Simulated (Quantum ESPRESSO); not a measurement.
Crystal: NaTiO2.

```
Ti Na O
1.0
     1.50659    0.86983    5.39905
    -1.50659    0.86983    5.39905
     0.00000   -1.73966    5.39905
Ti Na O
1 1 2
Direct
  0.50000 0.50000 0.50000
  0.00000 0.00000 0.00000
  0.23620 0.23620 0.23620
  0.76380 0.76380 0.76380
```

The cell comes from a database or a generator and needn't be the stable form of this composition.

Base run:

```yaml
Program: Quantum ESPRESSO 7.5
Functional: PBEsol
Potentials_or_basis: GBRV 1.5 PBEsol
Cutoff: 612 eV
Density_cutoff: 4898 eV
k_mesh: 8 × 8 × 8
Occupations: fermi-dirac, width 0.05 eV
Spin: no spin polarisation
Hubbard_terms: Ti d U = 6 eV
```

Its results: band gap on the k mesh none (metal or under the smearing width); pressure 1.4 GPa; largest force 0.136 eV/Å.

Problem. After a change of settings the same cell gave: band gap on the k mesh none (metal or under the smearing width); pressure 0.3 GPa; largest force 0.091 eV/Å. Which change was it?
A. hubbard terms from Ti d U = 6 eV to none
B. hubbard terms from Ti d U = 6 eV to Ti d U = 5 eV
C. hubbard terms from Ti d U = 6 eV to Ti d U = 8 eV

Solution. B.

Caveats: an odd number of electrons without spin polarisation forces a metal; a magnetic or distorted state may lie lower; U without spin polarisation on a metal has little footing.

Not every run made on this cell is shown here.

Timing: 8 timed runs behind this (inputs of 4 atoms) took 2.2 to 2.9 min of wall time each (median 2.8 min), on 2 MPI ranks of Arm Neoverse V2. The hosts were shared with other jobs, which can slow a run.
